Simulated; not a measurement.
## BIrPd squeezed and stretched

A database entry relaxed whole under r2SCAN (Fdd2):

```
B Pd Ir
1.0
     0.00000    5.08724    3.32221
     4.40354    0.00000    3.32221
     4.40354    5.08724    0.00000
B Pd Ir
4 4 4
Direct
  0.77838 0.18460 0.69400
  0.18460 0.77838 0.34302
  0.55600 0.90698 0.47162
  0.90698 0.55600 0.06540
  0.36050 0.95572 0.86878
  0.95572 0.36050 0.81500
  0.38122 0.43500 0.88950
  0.43500 0.38122 0.29428
  0.12015 0.87825 0.64556
  0.87825 0.12015 0.35604
  0.60444 0.89396 0.12985
  0.89396 0.60444 0.37175
```

The cell was scaled uniformly, its shape held, and the atoms relaxed at each volume with plane-wave PAW DFT (r2SCAN, 500 eV, 6×6×6 Γ-centred mesh, fermi-dirac occupations of width 0.100 eV; no spin, no spin-orbit coupling). One row is withheld.

```csv
volume (Å³/atom),energy over the lowest (meV/atom),pressure (GPa)
11.660,38.3,17.82
11.908,16.2,11.15
12.156,3.8,5.23
12.404,0.0,0.02
12.652,3.9,-4.67
12.900,?,?
13.148,31.3,-12.48
```

Problem. Fit the pressures of the other rows to the third-order Birch-Murnaghan form.

Solution. With f = [(V₀/V)^(2/3) − 1]/2 and P = 3B₀f(1 + 2f)^(5/2)[1 + 3(B₀′ − 4)f/2], least squares gives V₀ = 12.40 Å³ an atom, B₀ = 247 GPa and B₀′ = 4.9; the rows miss the fit by 0.02 GPa. The slope of the energies differs from these pressures by 0.15 GPa, since they are taken to zero smearing while pressures follow the free energy.

Problem. What does the withheld row hold?

Solution. The fit gives -8.80 GPa at 12.900 Å³; the run gave -8.80 GPa and 14.5 meV an atom.

Caveats: the shape of the cell was held, so B₀ is an upper bound where the axes differ in stiffness; 0 K, fixed nuclei; the symmetry was kept, and this need not be the phase that is stable at 0 K; one mesh for all volumes; every run is gapless at this level; pressure is positive in compression.

Run times: 8 timed runs behind this (inputs of 12 atoms) needed 65 s to 3.8 min of wall time each (median 2.6 min), on 4 threads of Intel Xeon Platinum 8488C (Sapphire Rapids). Launch command: `dft run input.yaml --threads 4 --pin off --max-ram 10240MiB --backend cpu --events-out ev --progress --plain --runs-dir out`. The hosts were shared, so the times are rough. The program was a development build.
